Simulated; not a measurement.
CuNiAu:

```
Au Cu Ni
1.0
     2.74582    0.00000    0.00000
    -1.37291    2.37795    0.00000
     0.00000    0.00000    6.34098
Au Cu Ni
1 1 1
Direct
  0.33333 0.66667 0.99786
  0.00000 0.00000 0.35092
  0.66667 0.33333 0.65122
```

The cell comes from a database or a generator and needn't be the stable form of this composition.

Base run:

* Program: an electronic-structure code
* Functional: PBEsol
* Potentials or basis: built-in PAW
* Cutoff: 420 eV (not typed: the program's choice for these potentials)
* k mesh: 9 × 9 × 4
* Occupations: fermi-dirac, width 0.05 eV
* Spin: collinear spin, ferromagnetic start
* Starting moments: [0.0, 1.2, 2.0] μB
* Fixed moment: 3.2 μB

Its results: pressure 1.7 GPa; site moments Au +0.51; Cu +0.55; Ni +1.59 μB; largest force 0.041 eV/Å.

Task: The run is repeated on the same cell with these changes: fixed moment from 3.2 μB to 0.8 μB; moments at the start from [0.0, 1.2, 2.0] to [0.0, 0.3, 0.5]. What comes out?

Result: Pressure -6.2 GPa; site moments Au +0.04; Cu +0.06; Ni +0.70 μB; largest force 0.059 eV/Å.

Caveats: the total moment is fixed, so each spin has its own Fermi level; the PAW data sets come from PBE, with cores solved anew for the run's functional, which leaves a small shift of forces and pressure; the thresholds are loose for stress.

Time and hardware: of two timed runs behind this (PBEsol single point; inputs of 3 atoms), the shorter took 20 s of wall time and the longer 24 s, on 2 threads of Intel Xeon at 2.5 GHz (Skylake/Cascade Lake). Launch command: `dft run input.yaml --threads 2 --pin off --max-ram 5632MiB --backend cpu --events-out ev --progress --plain --runs-dir out`. The hosts were shared, and the program was a development build.
